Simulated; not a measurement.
Crystal: YSb.

```xyz
2
Lattice="0.0000 3.0950 3.0950 3.0950 0.0000 3.0950 3.0950 3.0950 0.0000" Properties=species:S:1:pos:R:3 pbc="T T T"
Sb    0.0000    0.0000    0.0000
Y     3.0950    3.0950    3.0950
```

Program: an electronic-structure code. Alike in all runs: task density of states; potentials or basis all-electron LAPW, scalar-relativistic; no spin polarisation; cell as given; k mesh 8 × 8 × 8; cutoff (eV) 182; smearing fermi-dirac 0.05 eV; basis error allowed 0.001 eV/atom.

**Question.** Order these runs on this cell by their pressure, lowest first.
A. level PBEsol+U; U Y d U = 2 eV
B. level PBEsol+U; U Y d U = 4 eV
C. level PBEsol
D. level PBEsol+U; U Y d U = 8 eV
E. level PBEsol+U; U Y d U = 6 eV

**Answer.** C (-2.1 GPa), A (0.5 GPa), B (3.4 GPa), E (6.4 GPa), D (9.4 GPa).

Caveats: U is the effective U less J, on atomic orbitals that reach past the spheres (some runs); the U is typed as a test and isn't derived for this compound (some runs); U without spin polarisation on a metal has little footing (some runs); spin-orbit coupling is left out, which moves the levels of the heavy elements (some runs).

Run times: 4 timed runs behind this (inputs of 2 atoms) needed 3.8 to 5.2 s of wall time each, on one thread of Intel Xeon 6975P-C (Granite Rapids). Launch command: `dft run input.yaml --threads 1 --pin off --max-ram 3072MiB --backend cpu --events-out ev --progress --plain --runs-dir out`. The hosts were shared, so the times are rough. The program was a development build.
